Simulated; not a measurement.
InHg: the change of pressure and energy less free atoms with volume per atom

Periodic Kohn-Sham DFT of a crystal at fixed atoms; pressure and stress are positive in compression; the energy is the free energy less that of spherical unpolarised free atoms; site moments are those in the method's own spheres, positive along +z. The results are calculated, by an electronic-structure code.

Cell of the first row (space group R-3m, No. 166):
```
InHg
1.0
      1.7619     1.0172     4.3300
     -1.7619     1.0172     4.3300
      0.0000    -2.0344     4.3300
In Hg
1 1
Direct
  0.50000 0.50000 0.50000
  0.00000 0.00000 0.00000
```

Settings of every row: method all-electron LAPW; functional PBE; relativity scalar; k mesh 11x11x11; filling fermi-dirac; smearing width 0.05 eV; basis error target 1 meV/atom; nucleus gaussian.

Atom start moment: 0 on all atoms.

Limits: no spin-orbit coupling on heavy atoms.

| row | volume per atom (Å³) | pressure (GPa) | energy less free atoms (eV/atom) |
| --- | --- | --- | --- |
| 1 | 23.281 | 6.942 | -1.3023 |
| 2 | 23.766 | 5.691 | -1.3214 |
| 3 | 24.251 | ? | ? |
| 4 | 24.736 | 3.598 | -1.3493 |
| 5 | 25.221 | 2.707 | -1.3588 |

Question: what pressure and energy less free atoms should row 3 give?

Worked fit of pressure. Take u = (V_r/V)^(2/3) − 1 with V_r = 24.251 Å³ an atom, which is twice the finite (Eulerian) strain; such expansions in the strain, on which the Birch-Murnaghan equation of state is built, carry the rest volume and the bulk modulus. The shown rows have u = 0.02759, 0.01356, -0.01311, -0.02581. Least squares give pressure = 4.5841 + 78.78 × u + 238.8 × u² GPa; a straight line predicts inner rows, each left out in turn, worse (root mean square 0.099 against 0.014 GPa). The rows lie off it by 0.003, -0.005, 0.006, -0.003 (root mean square 0.0044 GPa). The withheld row has u = 0, so the fit gives 4.5841 + 78.78 × (0) + 238.8 × (0)² = 4.584 GPa.

The calculation gave 4.589 GPa. The fit lies 0.005 GPa (0.12 % of the column's range) below it; its largest miss of a shown row is 0.006 GPa.

Worked fit of energy less free atoms. Take u = (V_r/V)^(2/3) − 1 with V_r = 24.251 Å³ an atom, which is twice the finite (Eulerian) strain; such expansions in the strain, on which the Birch-Murnaghan equation of state is built, carry the rest volume and the bulk modulus. The shown rows have u = 0.02759, 0.01356, -0.01311, -0.02581. Least squares give energy less free atoms = −1.33695 + 1.0441 × u + 7.66 × u² eV/atom; a straight line predicts inner rows, each left out in turn, worse (root mean square 0.0032 against 4.7e-05 eV/atom). All shown rows lie on it to the printed digit. The withheld row has u = 0, so the fit gives −1.33695 + 1.0441 × (0) + 7.66 × (0)² = -1.3370 eV/atom.

The calculation gave -1.3369 eV/atom. The fit lies 0.0001 eV/atom (0.18 % of the column's range) below it, one unit of the last digit.

Time and hardware: 5 timed runs behind this (inputs of 2 atoms) took 49 to 68 s of wall time each (median 51 s), on one thread of Arm Neoverse V1. Launch command: `dft run input.yaml --threads 1 --pin off --max-ram 2048MiB --backend cpu --events-out ev --progress --plain --runs-dir out`. The hosts were shared, so the times are rough. The program was a development build.
